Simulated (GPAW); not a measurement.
# Cr (P6_3/mmc) in GPAW: equation of state with r2SCAN

Aim: the equation of state of Cr with r2SCAN.

Everything below comes from runs of GPAW 26.7.0. Logs are shortened: lines on timing, memory, paths and dates and some standing lists are left out, and cuts for length are marked. The log counts tension as positive stress, the text compression.

## (1) The crystal as given

Symmetry: P6_3/mmc, No. 194, hexagonal system. The conventional cell has a = 2.714 Å, b = 2.714 Å, c = 4.410 Å, α = 90.00°, β = 90.00°, γ = 120.00°. Cr (site symmetry -6m2) is surrounded by 12 Cr at 2.71 Å.

This isn't the form of Cr at room conditions, which is bcc.

## (2) Equation of state, r2SCAN, collinear spin, ferromagnetic start

run.py

```python
from ase import Atoms
from ase.eos import EquationOfState
from ase.io import Trajectory
from ase.units import GPa
from ase.parallel import parprint
from gpaw import GPAW, PW

atoms = Atoms(['Cr', 'Cr'],
              cell=[[2.714, 0.0, 0.0],
                    [-1.357, 2.3503929459, 0.0],
                    [0.0, 0.0, 4.41]],
              scaled_positions=[[0.6666666667, 0.3333333333, 0.75],
                                [0.3333333333, 0.6666666667, 0.25]],
              pbc=True)
atoms.set_initial_magnetic_moments([3.0, 3.0])

traj = Trajectory('eos.traj', 'w')
volumes, energies = [], []
for x in [0.94, 0.96, 0.98, 1.0, 1.02, 1.04, 1.06]:
    a = atoms.copy()
    a.set_cell(atoms.cell * x**(1 / 3), scale_atoms=True)
    calc = GPAW(mode=PW(600),
                xc='MGGA_X_R2SCAN+MGGA_C_R2SCAN',
                kpts={'size': (9, 9, 5), 'gamma': True},
                occupations={'name': 'fermi-dirac', 'width': 0.05},
                nbands=17,
                convergence={'density': 1e-05, 'energy': 1e-05},
                maxiter=150,
                txt=f'eos-{x:.2f}.txt')
    a.calc = calc
    energies.append(a.get_potential_energy(force_consistent=True))
    volumes.append(a.get_volume())
    p = -a.get_stress()[:3].mean() / GPa
    calc.write(f'eos-{x:.2f}.gpw')
    traj.write(a)
    parprint(f'{x:.2f} {volumes[-1]:10.4f} A^3 {energies[-1]:14.6f} eV {p:9.3f} GPa', flush=True)

v0, e0, B = EquationOfState(volumes, energies, eos='birchmurnaghan').fit()
parprint(f'V0 = {v0:.4f} A^3, E0 = {e0:.6f} eV, B0 = {B / GPa:.2f} GPa')
```

Potentials or basis: GPAW PAW data sets (gpaw-data 1.2.1), pw.

The run is started by

```sh
$ OMP_NUM_THREADS=1 mpirun -n 4 gpaw python run.py
```

Output:

```text
__  _  _
 | _ |_)|_||  |
 |__||  | ||/\| - 26.7.0

Input parameters:
  mode=PW(ecut=600.0),
  convergence={'density': 1e-05, 'energy': 1e-05},
  kpts=MonkhorstPack(size=(9, 9, 5), gamma=True),
  maxiter=150,
  nbands=17,
  occupations=Occupations(name='fermi-dirac', width=0.05),
  xc=XC(name='MGGA_X_R2SCAN+MGGA_C_R2SCAN')

Diagonalizing LCAO Hamiltonian
Converting LCAO to pw mode

          Cr

        Cr

Atoms  # Å, Bohr magnetons
|   | symbol |         x |        y |        z |    initial magnetic moments |
|---|--------|-----------|----------|----------|-----------------------------|
| 0 |     Cr |  1.329298 | 0.767471 | 3.239981 | ( 0.0000,  0.0000,  3.0000) |
| 1 |     Cr | -0.000000 | 1.534942 | 1.079994 | ( 0.0000,  0.0000,  3.0000) |

Unit cell  # Å
| periodic |         x |        y |        z |  lengths |     angles |
|----------|-----------|----------|----------|----------|------------|
|      yes |  2.658597 | 0.000000 | 0.000000 | 2.658597 |  90.000000 |
|      yes | -1.329298 | 2.302412 | 0.000000 | 2.658597 |  90.000000 |
|      yes |  0.000000 | 0.000000 | 4.319975 | 4.319975 | 120.000000 |

Number of symmetries: 12
Symmetry operations  # r_c * U_cc + t_c -> r_c
|    | kind |            matrix            |
|----|------|------------------------------|
|  0 |  σ   |  1, 1, 0,  0,-1, 0,  0, 0, 1 |
|  1 |  S6  |  1, 1, 0, -1, 0, 0,  0, 0,-1 |
|  2 |  E   |  1, 0, 0,  0, 1, 0,  0, 0, 1 |
|  3 |  C2  |  1, 0, 0, -1,-1, 0,  0, 0,-1 |
|  4 |  C2  |  0, 1, 0,  1, 0, 0,  0, 0,-1 |
|  5 |  C3  |  0, 1, 0, -1,-1, 0,  0, 0, 1 |
|  6 |  S6  |  0,-1, 0,  1, 1, 0,  0, 0,-1 |
|  7 |  σ   |  0,-1, 0, -1, 0, 0,  0, 0, 1 |
|  8 |  σ   | -1, 0, 0,  1, 1, 0,  0, 0, 1 |
|  9 |  i   | -1, 0, 0,  0,-1, 0,  0, 0,-1 |
| 10 |  C3  | -1,-1, 0,  1, 0, 0,  0, 0, 1 |
| 11 |  C2  | -1,-1, 0,  0, 1, 0,  0, 0,-1 |

BZ-sampling:
  Number of BZ points: 405
  Number of IBZ points: 50

  Monkhorst-Pack size: [9, 9, 5]
  Monkhorst-Pack shift: [0, 0, 0]

K-points  # in reciprocal-cell coordinates
|     |                                coordinates |     weight |
|-----|--------------------------------------------|------------|
|   0 | (  0.00000000,   0.00000000,   0.00000000) | 0.00246914 |
|   1 | (  0.00000000,   0.00000000,   0.20000000) | 0.00493827 |
|   2 | (  0.00000000,   0.00000000,   0.40000000) | 0.00493827 |
|   3 | (  0.11111111,   0.00000000,  -0.40000000) | 0.01481481 |
|   4 | (  0.11111111,   0.00000000,  -0.20000000) | 0.01481481 |
|   5 | (  0.11111111,   0.00000000,   0.00000000) | 0.01481481 |
|   6 | (  0.11111111,   0.00000000,   0.20000000) | 0.01481481 |
|   7 | (  0.11111111,   0.00000000,   0.40000000) | 0.01481481 |
|   8 | (  0.22222222,  -0.11111111,   0.00000000) | 0.01481481 |
|   9 | (  0.22222222,  -0.11111111,   0.20000000) | 0.02962963 |
| ... |                                            |            |
|  49 | (  0.44444444,   0.44444444,   0.40000000) | 0.02962963 |

Plane wave coefficients: 894
Cutoff: 600.0 eV

Spin-components: 2 (collinear spins)
Bands:           17
Projectors:      12
Spin-degeneracy: 1
Datatype:        complex128

Parallelization:
  kpt:    4
  domain: 1
  band:   1

Density:
  Valence electrons: 12.0
  Components: 2
  Grid points: [16 16 25]
  Charge: 0.0  # |e|

Potential:
  Grid points: [16 16 25]

species:
  Cr:
    name:    Chromium
    Z:       24.0
    valence: 6
    core:    18
    charge:  0.0  # [|e|]
    compensation charges:
      type: gauss
      rc: 0.35  # [Å]
      lmax: 2
    cutoffs:
      filter: 2.14  # [Å]
      core: 3.04  # [Å]
    projectors
    | kind |    occ | energy [eV] | rcut [Å] |
    |------|--------|-------------|----------|
    |   4s |  1.000 |      -4.007 |    1.164 |
    |   4p |  0.000 |      -0.989 |    1.217 |
    |   3d |  5.000 |      -2.913 |    1.111 |
    |    s |        |      23.205 |    1.164 |
    |    p |        |      26.223 |    1.217 |
    |    d |        |      24.299 |    1.111 |

    Using partial waves for Cr as LCAO basis

Reference energy: -57164.754899  # eV

eigensolver:
  PPCG
  Converge bands: occupied
  niter=2

density mixing:
  MSR1-Mixer
  Pratt-step length: 0.05
  Maximum mixing coefficient: 0.75
  Old densities: 10
  SVD Regularization: 0.005
  Good broyden scale: 1.0
  Trust region scale: 1.0
  Backstep threshold: 4.0
  History deletion threshold: 6.0
  Fourier metric: weight=20.0, sigma=0.015

occupation numbers:
  Fermi-Dirac:
    width: 0.0500  # eV

poisson solver:
  ecut: 4800.0  # eV

xc functional:
  name: MGGA_X_R2SCAN+MGGA_C_R2SCAN with 2 nearest neighbor stencil

convergence criteria:
- Maximum integral of absolute [dens]ity change: 1e-05 electrons / valence electron
- Maximum [total energy] change in last 3 cyles: 1e-05 eV / valence electron
- Maximum integral of absolute [eigenst]ate change: 4e-08 eV^2 / valence electron
maximum number of iterations: 150

SCF iterations
|iter     | |      energy | eigst |  dens |  magmom |
|---------|-|-------------|-------|-------|---------|
|iter:   1| |  -25.024497 | +0.06 |       |  +5.9956|
|iter:   2| |  -26.126265 | -0.82 | -0.72 |  +5.9190|
|iter:   3| |  -26.893985 | -1.04 | -0.72 |  +4.8876|
|iter:   4| |  -27.095123 | -1.40 | -1.04 |  +4.0609|
|iter:   5| |  -27.117249 | -1.96 | -1.57 |  +3.7958|
|iter:   6| |  -27.121285 | -2.41 | -2.08 |  +3.7249|
|iter:   7| |  -27.122864 | -2.82 | -2.44 |  +3.7356|
|iter:   8| |  -27.123200 | -3.36 | -2.97 |  +3.7286|
|iter:   9| |  -27.123392 | -3.69 | -3.04 |  +3.7329|
|iter:  10| |  -27.123474 | -4.05 | -3.34 |  +3.7376|
|iter:  11| |  -27.123484c| -4.94 | -3.48 |  +3.7340|
|iter:  12| |  -27.123496c| -5.12 | -3.84 |  +3.7344|
|iter:  13| |  -27.123498c| -5.92 | -4.61 |  +3.7342|
|iter:  14| |  -27.123498c| -6.59 | -4.83 |  +3.7343|
|iter:  15| |  -27.123499c| -6.65 | -4.94 |  +3.7343|
|iter:  16| |  -27.123499c| -7.63c| -5.26c|  +3.7344|

Converged in 16 steps
Energy contributions relative to reference atoms: (reference = -57164.754899)

Energy contributions:
  Kinetic:         -33.470643
  Coulomb:          22.027314
  Zero:              0.295422
  External:          0.000000
  Xc:              -15.968623
  Entropy:          -0.013938
  Spinorbit:         0.000000
  ----------------------------
  Free energy:     -27.130468
  Extrapolated:    -27.123499

dipole moment: (0.000014, 0.000025, 0.000047)  # |e|*Ang

Total magnetic moment: (0.000000, 0.000000, 3.734392)

Local magnetic moments
|        x |        y |        z |
|----------|----------|----------|
| 0.000000 | 0.000000 | 1.707267 |  # Cr   0
| 0.000000 | 0.000000 | 1.707267 |  # Cr   1

Fermi level: 9.475
Eigenvalues  # (at kpt = [0.000, 0.000, 0.000])
| band index |      eig [eV] | occ [0-1] |      eig [eV] | occ [0-1] |
|------------|---------------|-----------|---------------|-----------|
|          0 |         1.444 |     1.000 |         1.803 |     1.000 |
|          1 |         5.033 |     1.000 |         6.247 |     1.000 |
|          2 |         8.079 |     1.000 |         9.884 |     0.000 |
|          3 |         8.084 |     1.000 |        10.052 |     0.000 |
|          4 |         8.084 |     1.000 |        10.200 |     0.000 |
|          5 |         8.479 |     1.000 |        10.202 |     0.000 |
|          6 |         8.479 |     1.000 |        10.674 |     0.000 |
|          7 |         8.817 |     1.000 |        10.677 |     0.000 |
|          8 |         8.817 |     1.000 |        11.411 |     0.000 |
|          9 |         9.595 |     0.083 |        11.411 |     0.000 |
|         10 |        10.197 |     0.000 |        12.829 |     0.000 |
|         11 |        10.197 |     0.000 |        12.829 |     0.000 |
|         12 |        17.107 |     0.000 |        18.773 |     0.000 |
|        ... |               |           |               |           |
|         16 |        18.709 |     0.000 |        20.579 |     0.000 |

No gap
No difference between direct/indirect transitions

Stress tensor  # eV/Ang^3
|        x |        y |        z |
|----------|----------|----------|
| 0.053049 | 0.000000 | 0.000000 |
| 0.000000 | 0.053049 | 0.000000 |
| 0.000000 | 0.000000 | 0.086817 |

# Writing to eos-0.94.gpw (mode='')
```

Wall time 2.9 min (4 MPI ranks of Arm Neoverse V2, shared host); peak memory 0.61 GiB.

What came out:

| Property | Result |
| --- | --- |
| Equilibrium volume | 12.58 Å³/atom (rough: see the caveat) |
| Bulk modulus at fixed shape and positions | 233 GPa (rough) |

Energy against volume, from the lowest point:
| volume (Å³/atom) | energy (meV/atom) |
| --- | --- |
| 13.222 | 0.00 |
| 13.503 | 19.09 |
| 13.784 | 42.36 |
| 14.066 | 69.12 |
| 14.347 | 98.56 |
| 14.628 | 129.59 |
| 14.910 | 161.88 |

Caveat: the fit is doubtful: noisy points or a state that changes with volume; the minimum lies near or beyond the end of the volumes run; the cell was scaled at fixed shape and fractional positions, which overstates the stiffness of a crystal with free parameters, most of all of layers and chains; the PAW data sets were made with another functional, which shifts forces and pressure a little.
